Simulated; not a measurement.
# GdBi2BrO4 (P4/mmm): the equilibrium volume, part 2 of 2

Aim: the volume at which the pressure of GdBi2BrO4 (P4/mmm) vanishes.

DFT r²SCAN, scalar-relativistic, plane waves, PAW. Earlier steps stand in the parts before.

## (3) Full relaxation

The input, input.yaml:

```yaml
crystal:
  lattice:
    - [3.90874289, 0.0, 0.0]
    - [0.0, 3.90874289, 0.0]
    - [0.0, 0.0, 9.20247183]
  atoms:
    - { symbol: Gd, position: [0.0, 0.0, 0.0], spin: 7.58 }
    - { symbol: Bi, position: [0.5, 0.5, 0.7265] }
    - { symbol: Bi, position: [0.5, 0.5, 0.2735] }
    - { symbol: Br, position: [0.0, 0.0, 0.5] }
    - { symbol: O, position: [0.5, 0.0, 0.847] }
    - { symbol: O, position: [0.0, 0.5, 0.847] }
    - { symbol: O, position: [0.5, 0.0, 0.153] }
    - { symbol: O, position: [0.0, 0.5, 0.153] }
basis:
  ecutwfc: 500
kpoints:
  mp_grid: { grid: [6, 6, 4] }
hamiltonian:
  xc: r2scan
scf:
  occupations: { method: gaussian, width: 0.02 }
  lower_state_search: "off"
output:
  forces: true
  stress: true
  eigenvalues: true
  populations: true
  hubbard: { sites: [{ species: Gd, l: f }] }
magnetization:
  spin_polarized: true
relax:
  adjacent_minimum: "off"
  f_tol: 0.005
  max_steps: 80
  cell: { stress_tol: 0.05 }
```

Command:

```
$ dft run input.yaml --threads 8 --pin off --max-ram 14336MiB --backend cpu --events-out ev --progress --plain --runs-dir out
```

Log:

```text
Warning: RAYON_NUM_THREADS=8 ignored (pool sized by the plan → 8); use --threads N
Gd: projections on atomic orbitals take those of the free atom [Kr 4d10] 4f7 5s2 5p6 5d1 6s2, of charge +0.00 (hamiltonian.pseudopotentials.projection_atoms); the dataset's partial waves leave at most 2.5e-4 of an orbital's norm unspanned inside its sphere
Engine: dft, aarch64-unknown-linux-gnu
Pseudopotentials: kind: paw
Pseudopotential: Gd, paw, valence charge 18, recommended cutoff 500 eV (meta_gga), Gd.paw
Pseudopotential: Bi, paw, valence charge 15, recommended cutoff 500 eV (meta_gga), Bi.paw
Pseudopotential: Br, paw, valence charge 7, recommended cutoff 500 eV (meta_gga), Br.paw
Pseudopotential: O, paw, valence charge 6, recommended cutoff 500 eV (meta_gga), O.paw
Functional definition: r2SCAN
  parameter k0 = 0.174
  parameter k1 = 0.065
  parameter a1 = 4.9479
  exchange = r2scan_x(k0 = k0, k1 = k1, a1 = a1)
  correlation = r2scan_c
Crystal: 8 atoms, lattice volume = 140.598 Å³
Basis set: ecut = 500 eV, 3545 PW (Γ), exchange–correlation on 120×120×288 points (64 copies of the dense FFT grid, shifted against one another)
Bands: 52, of which v1, the nominal top of the filled ones, is band 40 counted from 1 (39 counted from 0)
Symmetry: 16 space group operations
Space group: P4/mmm (ITA 123), of the structure as read, at distance tolerance 5.2e-5 Å
Magnetic group: BNS 123.339 (UNI 999), of the structure as read, at distance tolerance 5.2e-5 Å
k-points: 30 of 144
Non-local potential: Gd, projectors of the file, l = 0: 3, l = 1: 2, l = 2: 2, l = 3: 3
Non-local potential: Bi, projectors of the file, l = 0: 2, l = 1: 2, l = 2: 2, l = 3: 2
Non-local potential: Br, projectors of the file, l = 0: 2, l = 1: 2, l = 2: 2
Non-local potential: O, projectors of the file, l = 0: 2, l = 1: 2, l = 2: 1
PAW form: soft (Blöchl's): semilocal exchange-correlation on the pseudo side does not see the compensation charge
PAW frozen core: Gd, regenerated for the run's functional (the file was generated under x = pbe(κ = 0.804, μ = 0.2195149727645171), c = pbe(β = 0.06672455060314922))
PAW frozen core: Bi, regenerated for the run's functional (the file was generated under x = pbe(κ = 0.804, μ = 0.2195149727645171), c = pbe(β = 0.06672455060314922))
PAW frozen core: Br, regenerated for the run's functional (the file was generated under x = pbe(κ = 0.804, μ = 0.2195149727645171), c = pbe(β = 0.06672455060314922))
PAW frozen core: O, regenerated for the run's functional (the file was generated under x = pbe(κ = 0.804, μ = 0.2195149727645171), c = pbe(β = 0.06672455060314922))
PAW one-centre angular grid: Gd, 2702 points (default); XC on 224 Gauss nodes
PAW one-centre angular grid: Bi, 590 points (default); XC on 160 Gauss nodes
PAW one-centre angular grid: Br, 302 points (default); XC on 160 Gauss nodes
PAW one-centre angular grid: O, 302 points (default); XC on 160 Gauss nodes
Initial density: superposition of atomic densities (chi_scale 0.1, normalization cell, long waves kept (reshape's long-wave potential 0.19 eV rms))
Starting moments: Σ|m| = 7.58 μB on 1 of 8 sites
Initial wavefunctions: pseudopotential atomic-orbital guess
Functional: x = r2scan, c = r2scan; τ floored in thin density (d = 2e-4 eV/Å³)
SCF iter   1: F=-38743.136100 eV  HF=-39242.023072 eV  |F-HF|=4.99e2  |Δ(HF+E_count)|=         —  Δρ=3.22e-1 (↑1.27e-1 ↓3.22e-1)  dr2=4.69e2  dr2_τ=1.11e0  dr2_m=1.60e1  M=2.279 μB ∫|m|=2.409 μB  β_m=0.30  ethr=3.10e-3  ⟨swp⟩=6.5  Hψ=11845  notcnv=0
preconditioner: auto → Kerker (q_TF=auto, 2.478 Å⁻¹)  [metal: Δε(μ)=0.003 eV  Ē_g=15.573 eV  σ=0.020 eV  W_gap=0.08  n_scr=38 (ndim 8)  ℏωp=27.5 eV  f_vac=0.000  D(μ)=17.28/eV (n_scr^D=244)]
spin=Collinear: Kerker preconditioning applied to the charge; magnetization (m = ρ↑ − ρ↓) channel mixes plain (no charge-response kernel on spin).
SCF iter   2: F=-38505.163762 eV  HF=-39314.345874 eV  |F-HF|=8.09e2  |Δ(HF+E_count)|=    7.23e1  Δρ=4.37e-1 (↑4.37e-1 ↓2.17e-1)  dr2=7.18e2  dr2_τ=1.35e0  dr2_m=1.82e1  M=0.346 μB ∫|m|=0.535 μB  β_m=0.30  ethr=3.10e-3  ⟨swp⟩=7.8  Hψ=10206  notcnv=0  defer=293  κ⁻¹=1.0e0(r=1)
preconditioner: auto → Resta (q_TF=auto, 2.478 Å⁻¹)  ε∞=3.5  [insulator: Δε(μ)=0.024 eV  Ē_g=13.597 eV  σ=0.020 eV  W_gap=0.58  n_scr=38 (ndim 8)  ℏωp=21.6 eV  f_vac=0.000  D(μ)=1.50/eV (n_scr^D=4)  ε∞_Penn≈3.5]
spin=Collinear: Resta preconditioning applied to the charge; magnetization (m = ρ↑ − ρ↓) channel mixes plain (no charge-response kernel on spin).
SCF iter   3: F=-39234.996303 eV  HF=-39237.819695 eV  |F-HF|=2.82e0  |Δ(HF+E_count)|=    7.65e1  Δρ=2.01e-1 (↑1.46e-1 ↓2.01e-1)  dr2=6.57e0  dr2_τ=1.23e0  dr2_m=3.80e1  M=6.980 μB ∫|m|=7.064 μB  β_m=1.00  ethr=3.10e-3  ⟨swp⟩=4.4  Hψ=8799  notcnv=0  defer=336  κ⁻¹=2.3e-3(r=2)
SCF iter   4: F=-39238.872758 eV  HF=-39226.800282 eV  |F-HF|=1.21e1  |Δ(HF+E_count)|=    1.10e1  Δρ=4.11e-2 (↑1.80e-2 ↓4.11e-2)  dr2=3.16e0  dr2_τ=1.45e-1  dr2_m=4.67e-1  M=7.000 μB ∫|m|=7.103 μB  β_m=1.00  ethr=3.10e-3  ⟨swp⟩=3.5  Hψ=9656  notcnv=0  defer=220  κ⁻¹=2.2e-4(r=3)
SCF iter   5: F=-39241.061699 eV  HF=-39232.235754 eV  |F-HF|=8.83e0  |Δ(HF+E_count)|=    5.44e0  Δρ=1.46e-2 (↑1.18e-2 ↓1.46e-2)  dr2=8.97e-1  dr2_τ=1.03e-2  dr2_m=8.90e-3  M=7.000 μB ∫|m|=7.068 μB  β_m=1.20  ethr=3.10e-3  ⟨swp⟩=2.6  Hψ=6180  notcnv=0  defer=218
Mixer restart at iter 5: flushing history
spin-set hold released at iteration 5 (site moments contracting): the magnetisation degrees of freedom join the quasi-Newton model from the next iteration; the mixer history was flushed
SCF iter   6: F=-39241.644219 eV  HF=-39236.422026 eV  |F-HF|=5.22e0  |Δ(HF+E_count)|=    4.19e0  Δρ=9.23e-3 (↑9.23e-3 ↓8.75e-3)  dr2=4.10e-1  dr2_τ=7.16e-3  dr2_m=2.03e-3  M=7.000 μB ∫|m|=7.044 μB  β_m=1.20  ethr=1.14e-3  ⟨swp⟩=2.0  Hψ=6548  notcnv=0  defer=218  κ⁻¹=1.0e0(r=1)
SCF iter   7: F=-39242.105043 eV  HF=-39241.133896 eV  |F-HF|=9.71e-1  |Δ(HF+E_count)|=    4.71e0  Δρ=5.22e-3 (↑5.22e-3 ↓4.98e-3)  dr2=9.94e-2  dr2_τ=5.50e-3  dr2_m=2.51e-3  M=7.000 μB ∫|m|=7.040 μB  β_m=1.20  ethr=5.18e-4  ⟨swp⟩=3.1  Hψ=6489  notcnv=0  defer=218  κ⁻¹=1.3e-1(r=2)
SCF iter   8: F=-39242.195004 eV  HF=-39242.208407 eV  |F-HF|=1.34e-2  |Δ(HF+E_count)|=    1.07e0  Δρ=1.95e-3 (↑1.95e-3 ↓1.70e-3)  dr2=1.32e-2  dr2_τ=2.48e-4  dr2_m=1.63e-4  M=7.000 μB ∫|m|=7.053 μB  β_m=1.20  ethr=1.26e-4  ⟨swp⟩=4.0  Hψ=7530  notcnv=0  defer=184  κ⁻¹=2.0e-2(r=3)
SCF iter   9: F=-39242.195161 eV  HF=-39242.189651 eV  |F-HF|=5.51e-3  |Δ(HF+E_count)|=   1.88e-2  Δρ=1.19e-3 (↑1.08e-3 ↓1.19e-3)  dr2=5.88e-3  dr2_τ=6.54e-5  dr2_m=6.80e-5  M=7.000 μB ∫|m|=7.053 μB  β_m=1.20  ethr=1.67e-5  ⟨swp⟩=2.4  Hψ=6281  notcnv=0  defer=176  κ⁻¹=5.9e-3(r=4)
SCF iter  10: F=-39242.198145 eV  HF=-39242.193004 eV  |F-HF|=5.14e-3  |Δ(HF+E_count)|=   3.35e-3  Δρ=3.23e-4 (↑3.23e-4 ↓3.14e-4)  dr2=5.63e-4  dr2_τ=2.02e-5  dr2_m=5.74e-6  M=7.000 μB ∫|m|=7.055 μB  β_m=1.20  ethr=7.44e-6  ⟨swp⟩=2.4  Hψ=6179  notcnv=0  defer=176  κ⁻¹=1.5e-3(r=5)
SCF iter  11: F=-39242.198562 eV  HF=-39242.196633 eV  |F-HF|=1.93e-3  |Δ(HF+E_count)|=   3.63e-3  Δρ=2.19e-4 (↑2.19e-4 ↓1.93e-4)  dr2=1.30e-4  dr2_τ=5.28e-6  dr2_m=2.26e-6  M=7.000 μB ∫|m|=7.056 μB  β_m=1.20  ethr=7.12e-7  ⟨swp⟩=2.1  Hψ=5854  notcnv=0  defer=176  κ⁻¹=1.1e-4(r=6)
SCF iter  12: F=-39242.198675 eV  HF=-39242.198456 eV  |F-HF|=2.19e-4  |Δ(HF+E_count)|=   1.82e-3  Δρ=1.29e-4 (↑1.29e-4 ↓1.10e-4)  dr2=5.10e-5  dr2_τ=1.15e-6  dr2_m=6.28e-7  M=7.000 μB ∫|m|=7.056 μB  β_m=1.20  ethr=1.64e-7  ⟨swp⟩=2.0  Hψ=5791  notcnv=0  defer=176  κ⁻¹=3.1e-5(r=7)
SCF iter  13: F=-39242.198688 eV  HF=-39242.198659 eV  |F-HF|=2.87e-5  |Δ(HF+E_count)|=   2.03e-4  Δρ=4.49e-5 (↑4.49e-5 ↓4.25e-5)  dr2=8.97e-6  dr2_τ=8.55e-8  dr2_m=7.77e-8  M=7.000 μB ∫|m|=7.056 μB  β_m=1.20  ethr=6.45e-8  ⟨swp⟩=2.0  Hψ=5708  notcnv=0  defer=176  κ⁻¹=1.1e-5(r=8)
SCF iter  14: F=-39242.198691 eV  HF=-39242.198649 eV  |F-HF|=4.18e-5  |Δ(HF+E_count)|=   1.04e-5  Δρ=2.25e-5 (↑2.05e-5 ↓2.25e-5)  dr2=1.51e-6  dr2_τ=4.19e-8  dr2_m=1.82e-8  M=7.000 μB ∫|m|=7.055 μB  β_m=1.20  ethr=1.14e-8  ⟨swp⟩=2.3  Hψ=4222  notcnv=0  defer=176  κ⁻¹=3.3e-6(r=8)
SCF iter  15: F=-39242.198694 eV  HF=-39242.198689 eV  |F-HF|=5.25e-6  |Δ(HF+E_count)|=   4.00e-5  Δρ=1.12e-5 (↑1.12e-5 ↓9.97e-6)  dr2=3.40e-7  dr2_τ=1.31e-8  dr2_m=4.23e-9  M=7.000 μB ∫|m|=7.055 μB  β_m=1.20  ethr=1.92e-9  ⟨swp⟩=2.0  Hψ=5282  notcnv=0  defer=176  κ⁻¹=2.2e-6(r=8)
SCF iter  16: F=-39242.198694 eV  HF=-39242.198694 eV  |F-HF|=5.98e-7  |Δ(HF+E_count)|=   5.08e-6  Δρ=5.95e-6 (↑5.95e-6 ↓5.67e-6)  dr2=1.16e-7  dr2_τ=3.14e-9  dr2_m=7.98e-10  M=7.000 μB ∫|m|=7.055 μB  β_m=1.20  ethr=1.27e-10  ⟨swp⟩=14.2  Hψ=15722  notcnv=0  κ⁻¹=6.3e-6(r=8)
SCF iter  17: F=-39242.198694 eV  HF=-39242.198694 eV  |F-HF|=2.16e-7  |Δ(HF+E_count)|=   4.27e-7  Δρ=2.71e-6 (↑2.71e-6 ↓2.04e-6)  dr2=1.73e-8  dr2_τ=5.21e-10  dr2_m=6.82e-10  M=7.000 μB ∫|m|=7.055 μB  β_m=1.20  ethr=1.27e-10  ⟨swp⟩=4.9  Hψ=10040  notcnv=0  κ⁻¹=2.3e-6(r=8)
SCF iter  18: F=-39242.198694 eV  HF=-39242.198694 eV  |F-HF|=4.97e-8  |Δ(HF+E_count)|=   1.81e-7  Δρ=1.56e-6 (↑1.56e-6 ↓1.29e-6)  dr2=6.65e-9  dr2_τ=1.98e-10  dr2_m=1.62e-10  M=7.000 μB ∫|m|=7.055 μB  β_m=1.20  ethr=2.18e-11  ⟨swp⟩=3.6  Hψ=9020  notcnv=0  κ⁻¹=6.3e-6(r=8)
SCF iter  19: F=-39242.198694 eV  HF=-39242.198694 eV  |F-HF|=1.75e-10  |Δ(HF+E_count)|=   5.57e-8  Δρ=4.32e-7 (↑4.26e-7 ↓4.32e-7)  dr2=5.00e-10  dr2_τ=1.88e-11  dr2_m=5.72e-11  M=7.000 μB ∫|m|=7.055 μB  ethr=8.42e-12  ⟨swp⟩=3.5  Hψ=8902  notcnv=0
SCF 1 converged in 19 iterations: F = -39242.198694 eV  dr2 = 5.00e-10
relax step   1: F+E_penalty+E_count = -39242.19869447 eV  Δ(F+E_penalty+E_count) = +0.000e0 eV  max|allowed force component| = 4.476e-1 eV/Å  Δτ_max = 0.0000 Å  P = -0.519 GPa  Ω = 140.598 Å³  (19 SCF iters, dr2 threshold 1.00e-7 eV, accepted)
[... 18 lines left out ...]
relax step   2: F+E_penalty+E_count = -39242.19753829 eV  Δ(F+E_penalty+E_count) = +1.156e-3 eV  max|allowed force component| = 4.826e-1 eV/Å  Δτ_max = 0.0665 Å  P = +0.552 GPa  Ω = 142.073 Å³  energy of the carried Pulay correction = -6.590e-4 eV  (9 SCF iters, dr2 threshold 8.00e-7 eV, rejected (line search))
[... 21 lines left out ...]
relax step   3: F+E_penalty+E_count = -39242.21071213 eV  Δ(F+E_penalty+E_count) = -1.202e-2 eV  max|allowed force component| = 4.512e-2 eV/Å  Δτ_max = 0.0305 Å  P = -0.061 GPa  Ω = 141.430 Å³  energy of the carried Pulay correction = -3.727e-4 eV  (14 SCF iters, accepted)
[... 12 lines left out ...]
relax step   4: F+E_penalty+E_count = -39242.21087852 eV  Δ(F+E_penalty+E_count) = -1.664e-4 eV  max|allowed force component| = 2.634e-2 eV/Å  Δτ_max = 0.0099 Å  P = +0.147 GPa  Ω = 141.516 Å³  energy of the carried Pulay correction = -4.111e-4 eV  (7 SCF iters, dr2 threshold 1.27e-7 eV, accepted)
[... 12 lines left out ...]
relax step   5: F+E_penalty+E_count = -39242.21120502 eV  Δ(F+E_penalty+E_count) = -3.265e-4 eV  max|allowed force component| = 1.639e-3 eV/Å  Δτ_max = 0.0034 Å  P = +0.022 GPa  Ω = 141.569 Å³  energy of the carried Pulay correction = -4.347e-4 eV  (6 SCF iters, dr2 threshold 2.12e-7 eV, accepted)
[... 12 lines left out ...]
relax step   6: F+E_penalty+E_count = -39242.21156641 eV  Δ(F+E_penalty+E_count) = -3.614e-4 eV  max|allowed force component| = 1.892e-3 eV/Å  Δτ_max = 0.0000 Å  P = +0.022 GPa  Ω = 141.569 Å³  stress off target by 2.33e-2 GPa  SCF on the basis re-selected at this cell (its energy is not comparable with the rows above)  (7 SCF iters)
basis re-selected at this cell: Δ(F+E_penalty+E_count) = -3.614e-4 eV, ΔP = +0.001 GPa vs the last step (what re-selecting the basis moved, of the pressure what is left beyond the Pulay correction that the steps carried, after the strain that the cell walked since its last selection, with what the two solves' SCF thresholds leave and, on support functions, any second-order correction that the steps lacked; it is no measure of the basis error at this ecutwfc). This SCF's stress stands 2.33e-2 GPa from its target on what of the cell is left free (relax.cell.stress_tol is 5.00e-2 GPa) and its largest allowed force component is 1.89e-3 eV/Å (relax.f_tol is 5.00e-3 eV/Å): within both
SCF converged after 7 iterations
Stability not checked: this state was not tested for a lower state beside it, because the mixer in use, unlike msr1, does not test its closes by its own steps (another_mixer; see scf.mixing.algorithm and scf.lower_state_search)
Magnetization: 7.0000 μB (43.0000 up, 36.0000 down)
Absolute magnetization: 7.0554 μB (∫|ρ↑−ρ↓|, with the PAW one-centre terms)
Spin contamination: 0.0105 ħ² per cell (⟨S²⟩ above its minimum at these occupations)
Per-site moments (μB) at R_I (Å): [(6.890412203207889, 0.9937938106723936), (0.00044486769954956367, 0.922435860713227), (0.00044486769954990243, 0.9224358607132271), (0.00021865980213681366, 1.4411189453744155), (-0.005266009735547995, 0.922435860713227), (-0.005266009735548019, 0.922435860713227), (-0.005266009735547735, 0.9224358607132271), (-0.005266009735547704, 0.9224358607132271)]
Free energy (F): -39242.211566 eV
Harris-Foulkes:  -39242.211566 eV  (|F-HF|=9.46e-11)
Internal energy: -39242.211566 eV  (E = F + TS)
E sigma→0 (E₀):  -39242.211566 eV
Fermi energy:    9.744224 eV
--- Per-component energies (eV) ---
  E_band       = -250.942185
  E_kinetic    = 1844.874825
  E_local      = -8511.143364  (includes V_loc(G=0)·N_el)
  E_nonlocal   = 1678.121448
  E_hartree    = 3327.084676
  E_xc         = -1055.492343
  E_vxc        = -1136.774001  (∫ρ·V_xc dr)
  E_paw        = -30757.969409  (= ΣΔE_a)
  E_vpaw       = -849.103968  (= ΣTr[D̂ρ^β])
  E_aug_tail   = 0.003579  (compensation charges beyond the density's cutoff)
  E_vtau       = 68.909950  (kinetic-family band-sum trace: ∫τ·v_τ [+ j·A + Jᵃ·Aᵃ] dr)
  E_ewald      = -5769.495441
  E_core_change = 1.804462  (= ΣΔE_core)
  E_smearing   = -0.000000  (= −TS)
  E_closure    = 0.000000  (closes the sum)
  Σ components = -39242.211566   (vs F -39242.211566, Δ=0.00e0)
--- Forces (eV/Å), atoms counted from 1 ---
  atom   1  Gd    -0.00000000     0.00000000     0.00000000
  atom   2  Bi     0.00000000     0.00000000    -0.00189238
  atom   3  Bi     0.00000000     0.00000000     0.00189238
  atom   4  Br     0.00000000    -0.00000000     0.00000000
  atom   5  O      0.00000000     0.00000000     0.00092193
  atom   6  O      0.00000000     0.00000000     0.00092193
  atom   7  O      0.00000000     0.00000000    -0.00092193
  atom   8  O      0.00000000     0.00000000    -0.00092193
  max |Σ_I F_I| component: 1.97e-31 eV/Å
--- Stress (GPa, compression-positive) ---
        0.023316       0.000000       0.000000
        0.000000       0.023316       0.000000
        0.000000       0.000000       0.020798
  P = ⅓ Tr σ = 0.0225 GPa (0.225 kbar)
--- Band table (eV; the first three rows and the last of 60) ---
  k-point 0 ↑: bands = ["-35.2510", "-14.0699", "-14.0652", "-13.8759", "-13.8708", "-13.8597", "-13.8597", "-13.8550", "-13.8550", "-13.7711", "-13.7709", "-12.6986", "-11.9914", "-11.9914", "-10.2420", "-9.0980", "-8.2092", "-7.9364", "-5.4135", "0.4097", "0.4441", "4.3359", "4.3359", "4.6454", "4.6454", "5.9735", "6.2331", "6.2428", "6.2428", "6.2444", "6.3416", "6.4429", "6.5286", "6.5286", "7.1272", "7.3719", "7.3719", "7.7270", "7.7270", "8.0979", "8.1915", "8.1915", "8.5136", "10.5886", "12.8597", "14.4954", "14.7345", "14.7345", "15.1159", "15.6171", "15.6171", "16.3678"]
[... 3 lines left out ...]
--- Relaxed structure (5 steps of the walk, 4 accepted, 1 SCFs on fresh bases) ---
  F+E_penalty+E_count = -39242.21156641 eV   max|allowed force component| = 1.892e-3 eV/Å   (the final SCF, on the basis selected at the relaxed cell)
  cell:  # Å, volume = 141.5690 Å³
    - [3.904118024920601, -7.69101451915695e-35, 0.0]
    - [-7.69101451915695e-35, 3.904118024920601, 0.0]
    - [0.0, 0.0, 9.288000236940668]
  atoms:
    - { symbol: Gd, position: [-5.528705456888451e-35, -5.455326206916694e-36, -1.1781640764723801e-20] }
    - { symbol: Bi, position: [0.5, 0.5, 0.7305236144239987] }
    - { symbol: Bi, position: [0.5, 0.5, 0.26947638557600134] }
    - { symbol: Br, position: [5.148576883264267e-36, 8.480716595096514e-37, 0.5] }
    - { symbol: O, position: [0.5, 5.11248872754045e-37, 0.8479777030607866] }
    - { symbol: O, position: [2.1508540811393712e-35, 0.5, 0.8479777030607866] }
    - { symbol: O, position: [0.5, 5.11248872754045e-37, 0.15202229693921349] }
    - { symbol: O, position: [2.1701010975254057e-35, 0.5, 0.15202229693921349] }
--- Löwdin populations: 8 sites ---
  site symbol       q [e]    m [muB]
     0     Gd     16.8903     6.9823
     1     Bi     13.5822     0.0028
     2     Bi     13.5822     0.0028
     3     Br      7.4934    -0.0002
     4      O      6.7901     0.0015
     5      O      6.7901     0.0015
     6      O      6.7901     0.0015
     7      O      6.7901     0.0015
  spilling = 0.003690 (of n_electrons = 79.000000)
--- Occupation matrices: 1 shell (Löwdin-built; ε = 2.00e-2, provisional) ---
  Gd0 f_4F: site group D4h (4/mmm)
  Gd0 f_4F up     Tr n = 6.9963  λ = 0.999 0.999 0.999 1.000 1.000 1.000 1.000  [7× z3 0.14 (T1u 0.43) Eu(0.57)]
  Gd0 f_4F dn     Tr n = 0.0952  λ = 0.006 0.007 0.007 0.013 0.013 0.013 0.036  [6× z3 0.17 (T1u 0.50) Eu(0.67) | z(x2-y2) 1.00 (A2u 1.00) B2u(1.00)]
  Tr n, λ and their labels are of the run-group-symmetrised matrices; stabiliser: 16 of 32 elements of G0×{1,Θ} (closed), max defect 2.7e-15 at τ = 4.2e-3
```

Wall time 73 s (8 threads of Arm Neoverse V1, shared host); peak memory 1.3 GiB.

How the relaxation went:

```
step  energy from step 1 (meV/atom)  largest force component (eV/Å)  pressure (GPa)  volume (Å³/atom)
   1                            0.0                           0.448           -0.52            17.575
   2                            0.1                           0.483            0.55            17.759
   3                           -1.5                           0.045           -0.06            17.679
   4                           -1.5                           0.026            0.15            17.689
   5                           -1.6                           0.002            0.02            17.696
   6                           -1.6                           0.002            0.02            17.696
```

Step 1 is the start. Step 2 was tried and not accepted. Step 6 repeats the geometry before it on a plane-wave basis chosen anew for the final cell, which leaves the energy as it was. The run keeps the 16 symmetry operations that it found, so it can't reach a distortion that breaks them.

This gives: volume 17.696 Å³/atom, pressure 0.02 GPa, gap on the mesh 1.69 eV, moments in the atoms' spheres Gd 6.89 μB.

## (4) The cell, before and after

The cell before and after:

| cell as typed | before | after | change |
| --- | --- | --- | --- |
| a (Å) | 3.909 | 3.904 | -0.1 % |
| b (Å) | 3.909 | 3.904 | -0.1 % |
| c (Å) | 9.202 | 9.288 | +0.9 % |
| volume (Å³/atom) | 17.575 | 17.696 | +0.7 % |
| shortest distance (Å) | 2.247 | 2.236 | -0.5 % |
| space group | P4/mmm | P4/mmm | same |

## (5) Outcome

This closing draws on all 2 parts. Changes of volume or cell count from the first structure of part 1.

```
               quantity                                                                      value
                 volume                                                             17.696 Å³/atom
               pressure                                                                   0.02 GPa
      conventional cell  a = 3.904 Å, b = 3.904 Å, c = 9.288 Å, α = 90.00°, β = 90.00°, γ = 90.00°
        gap on the mesh                                                                    1.69 eV
spin moments in spheres                                                                 Gd 6.89 μB
```

What this shows: Over the 2 runs shown the cell moved from 17.57 to 17.70 Å³/atom, a change of +0.7 %, where the pressure is zero within 0.02 GPa. No U or exact exchange acts on the open f shell of Gd, so the gap holds for this level alone and is likely too small. Spin–orbit coupling is left out, though the cell holds Bi; in elements this heavy it can shift levels and gaps by tenths of an eV. No dispersion term is included, so distances between weakly bound layers or units are the least certain numbers.
